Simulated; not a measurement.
Starting structure, 1 SiH2Cl2 a cell, tilted, over a top Al site (AlAs, F-43m (No. 216), (1 1 1) face):

```yaml
crystal:
  lattice:
    - [8.01039, 0.00000, 0.00000]
    - [-4.00519, 6.93720, 0.00000]
    - [0.00000, 0.00000, 24.93828]
  atoms:
    - { symbol: As, position: [0.50000, 0.00000, 0.32079] }
    - { symbol: As, position: [0.50000, 0.50000, 0.32079] }
    - { symbol: As, position: [0.00000, 0.00000, 0.32079] }
    - { symbol: As, position: [0.00000, 0.50000, 0.32079] }
    - { symbol: Al, position: [0.16667, 0.83333, 0.35358] }
    - { symbol: Al, position: [0.16667, 0.33333, 0.35358] }
    - { symbol: Al, position: [0.66667, 0.83333, 0.35358] }
    - { symbol: Al, position: [0.66667, 0.33333, 0.35358] }
    - { symbol: As, position: [0.66667, 0.83333, 0.46009] }
    - { symbol: As, position: [0.66667, 0.33333, 0.46009] }
    - { symbol: As, position: [0.16667, 0.83333, 0.46009] }
    - { symbol: As, position: [0.16667, 0.33333, 0.46009] }
    - { symbol: Al, position: [0.33333, 0.66667, 0.48265] }
    - { symbol: Al, position: [0.33333, 0.16667, 0.48265] }
    - { symbol: Al, position: [0.83333, 0.66667, 0.48265] }
    - { symbol: Al, position: [0.83333, 0.16667, 0.48265] }
    - { symbol: Cl, position: [0.33333, 0.66667, 0.60455] }
    - { symbol: Si, position: [0.30242, 0.82335, 0.66715] }
    - { symbol: Cl, position: [0.03268, 0.80442, 0.66148] }
    - { symbol: H, position: [0.31742, 0.74355, 0.71885] }
    - { symbol: H, position: [0.45516, 0.02646, 0.66338] }
```

Method: DFT PBE+D3(BJ), scalar-relativistic, plane waves, PAW. Settings: cutoff 420 eV, Γ-centred mesh 2×2×1 on the computed 21-atom cell, Gaussian smearing of 0.05 eV; no spin polarisation. The cell repeats along c with a dipole correction in the vacuum.

Atoms 1, 2, 3, 4, 5, 6, 7, 8 (counted from 1) are held. The cell is fixed. Force threshold 0.04 eV/Å.

```csv
step,E − E_final (eV),largest force (eV/Å)
1,1.980,0.676
2,1.935,0.170
3,1.916,0.096
4,1.896,0.085
5,1.876,0.181
6,1.854,0.232
7,1.819,0.232
8,1.776,0.254
9,1.735,0.169
10,1.705,0.117
11,1.656,0.175
12,1.580,0.286
13,1.448,0.431
14,1.229,0.605
15,0.962,0.720
16,0.720,0.676
17,0.514,0.559
18,0.344,0.468
19,0.225,0.317
20,0.136,0.215
21,0.076,0.170
22,0.040,0.060
23,0.031,0.089
24,0.024,0.033
25,0.018,0.041
26,0.013,0.063
27,0.010,0.038
28,0.010,0.038
29,0.008,0.040
30,0.007,0.034
```

(1) What is the final structure?

The end is the local minimum or symmetric point that this start leads to. Slab atoms move by up to 1.3 Å, so the face has restacked or been rebuilt, and the fall in energy includes that. The slab is only 4.1 Å thick, so the energy isn't converged with thickness.

Answers

(1)
```xyz
21
Lattice="8.0104 0.0000 0.0000 -4.0052 6.9372 0.0000 0.0000 0.0000 24.9383" Properties=species:S:1:pos:R:3 pbc="T T T"
As    4.0052    0.0000    8.0000
As    2.0026    3.4686    8.0000
As    0.0000    0.0000    8.0000
As   -2.0026    3.4686    8.0000
Al   -2.0026    5.7810    8.8176
Al    0.0000    2.3124    8.8176
Al    2.0026    5.7810    8.8176
Al    4.0052    2.3124    8.8176
As    1.9736    5.7554   11.5638
As    3.9834    2.2833   11.5551
As   -2.0224    5.7552   11.5274
As   -0.0101    2.2804   11.5675
Al   -0.0196    4.5877   10.7492
Al    1.9830    1.1309   10.7153
Al    3.9743    4.5977   10.7631
Al    5.9928    1.1304   10.7572
Cl   -0.6522    5.4736   15.0459
Si   -1.9349    7.0851   15.0814
Cl   -3.8773    6.4713   14.7939
H    -1.8481    7.7068   16.4284
H    -1.5573    8.0133   13.9838
```

Cost: 1 run of about 27 core-minutes, on Arm Neoverse V2 (shared hosts).